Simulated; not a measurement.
Wanted: the native input for a run.

| Property | Result |
| --- | --- |
| Task | density of states |
| Functional | PBEsol |
| Potentials or basis | all-electron PAW datasets made for the crystal |
| Cutoff | 400 eV (chosen from the basis error) |
| k mesh | 10 × 10 × 9 |
| Occupations | fermi-dirac, width 0.05 eV |
| Spin | no spin polarisation |

Crystal: B2W.

```
W B
1.0
     3.02000    0.00000    0.00000
    -1.51000    2.61540    0.00000
     0.00000    0.00000    3.05000
W B
1 2
Direct
  0.00000 0.00000 0.00000
  0.66667 0.33333 0.50000
  0.33333 0.66667 0.50000
```

These files were run (other wordings do the same):

input.yaml

```yaml
crystal:
  lattice:
    - [3.02, 0.0, 0.0]
    - [-1.51, 2.6153967194, 0.0]
    - [0.0, 0.0, 3.05]
  atoms:
    - { symbol: W, position: [0.0, 0.0, 0.0] }
    - { symbol: B, position: [0.6666666667, 0.3333333333, 0.5] }
    - { symbol: B, position: [0.3333333333, 0.6666666667, 0.5] }
kpoints:
  mp_grid: { grid: [10, 10, 9] }
scf:
  occupations: { method: fermi_dirac, width: 0.05 }
hamiltonian:
  xc: pbesol
  pseudopotentials: { kind: all_electron, datasets: crystal }
output:
  forces: true
  stress: true
  eigenvalues: true
  dos: { projected: false, de: 0.1, e_range: [-10, 10] }
```

Potentials or basis: all-electron PAW datasets made for the crystal.

Run with:

```console
$ dft run input.yaml --threads 2 --pin off --max-ram 8192MiB --backend cpu --events-out ev --progress --plain --runs-dir out
```

It gave:

```json
{
  "Pressure": "29.6 GPa",
  "Band gap on the k mesh": "none (metal or under the smearing width)"
}
```

Caveat: the pressure on the cell as given is tens of GPa; the program warned that the printed levels may be off, so bands, gaps and densities of states are rough.

Run time: 20 s on 2 threads of Arm Neoverse N1 (shared host), peak memory 0.62 GiB.
